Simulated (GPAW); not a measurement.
Runs of GPAW 26.7.0 on W. It takes space group Im-3m (No. 229, cubic). Conventional cell: a = 3.165 Å, b = 3.165 Å, c = 3.165 Å, α = 90.00°, β = 90.00°, γ = 90.00°. W (site symmetry m-3m) is surrounded by 8 W at 2.74 Å. 

```csv
task,level,potentials or basis,U,cell,optimizer,fmax,max steps,convergence,gap on the mesh (eV),pressure (GPa),relaxed volume (Å³/atom)
single point,LDA,"the program's PAW data sets (release 1.2.1) made for this functional, pw",-,as given,-,-,-,-,none,(a),-
relaxation of cell and atoms,PBEsol,"PAW data sets generated in the run's folder for this functional, pw",-,relaxed,BFGS,0.02 eV/Å,60,density=1e-05 forces=0.0001,none,0.0,15.68
single point,LDA+U,"the program's PAW data sets (release 1.2.1) made for this functional, pw",W d U = 2 eV,as given,-,-,-,-,none,-7.0,-
relaxation of cell and atoms,r2SCAN,"GPAW PAW data sets (gpaw-data 1.2.1), pw",-,relaxed,BFGS,0.02 eV/Å,60,density=1e-05 forces=0.0001,none,0.0,(b)
relaxation of cell and atoms,revPBE,"the program's PAW data sets (release 1.2.1) made for this functional, pw",-,relaxed,BFGS,0.02 eV/Å,60,density=1e-05 forces=0.0001,none,-0.1,16.30
```

Alike in all rows: no spin polarisation; k mesh 12 × 12 × 12; cutoff (eV) 600; smearing fermi-dirac 0.05 eV.

Task: Fill in the values left out.

Result: (a) -9.9; (b) 15.99.

Caveats: the real-space grid changes only in steps as the cell moves (some runs); U without spin polarisation on a metal has little footing (some runs); the U is typed as a test and isn't derived for this compound (some runs); the PAW data sets were made with another functional, which shifts forces and pressure a little (some runs).

A k mesh can miss the band edges, and the runs leave out spin-orbit coupling on W.

A gap of «none» marks a metal or a gap under the smearing width.

Runs at the PBE level aren't shown here.

Wall times: LDA single point, 7.5 s; LDA+U single point, 7.8 s; revPBE cell relaxation, 20 s; PBEsol cell relaxation, 22 s; r2SCAN cell relaxation, 77 s. They ran on one thread of Arm Neoverse V2. The times give a sense of scale, and aren't a controlled comparison. The hosts were shared with other jobs, which can slow a run.
